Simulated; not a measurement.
The system is MnPt.

```
Pt Mn
1.0
     2.83000    0.00000    0.00000
     0.00000    2.83000    0.00000
     0.00000    0.00000    3.66000
Pt Mn
1 1
Direct
  0.50000 0.50000 0.50000
  0.00000 0.00000 0.00000
```

```yaml
Program: an electronic-structure code
Task: relaxation of cell and atoms
Functional: revPBE
Dispersion: D4
Potentials_or_basis: all-electron LAPW, scalar-relativistic
Basis_error_allowed: 0.001 eV/atom
k_mesh: 9 × 9 × 7
Occupations: fermi-dirac, width 0.05 eV
Spin: collinear spin, ferromagnetic start
Starting_moments: "[0.0, 4.0] μB"
```

At the start: volume 14.66 Å³/atom.

**Question.** Where does the relaxation end?

**Answer.** Over 7 steps the energy falls by 19.9 meV/atom and the volume is 14.73 Å³/atom (+0.5 %); space group P4/mmm (No. 123, to 0.05 Å); moment 4.43 μB per cell.

The path:
```tsv
step	energy change (eV)	largest force (eV/Å)	volume (Å³)
1	0.0000	0.0000	29.31
2	-0.0238	0.0000	29.21
3	-0.0302	0.0000	29.89
4	-0.0396	0.0000	29.42
5	-0.0398	0.0000	29.45
6	-0.0398	0.0000	29.45
7	-0.0398	0.0000	29.45
```

Final structure:
```
CELL_PARAMETERS angstrom
2.92966 0.00000 0.00000
0.00000 2.92966 0.00000
0.00000 0.00000 3.43174
ATOMIC_POSITIONS crystal
Pt 0.50000 0.50000 0.50000
Mn 0.00000 0.00000 0.00000
```

Cost: the revPBE+D4 cell relaxation behind this (2 atoms in its input) took 1.9 min of wall time on 2 threads of Arm Neoverse V2, with a peak memory of 0.6 GiB. Command: `dft run input.yaml --threads 2 --pin off --max-ram 6144MiB --backend cpu --events-out ev --progress --plain --runs-dir out`. The host was shared with other jobs. The program was a development build.
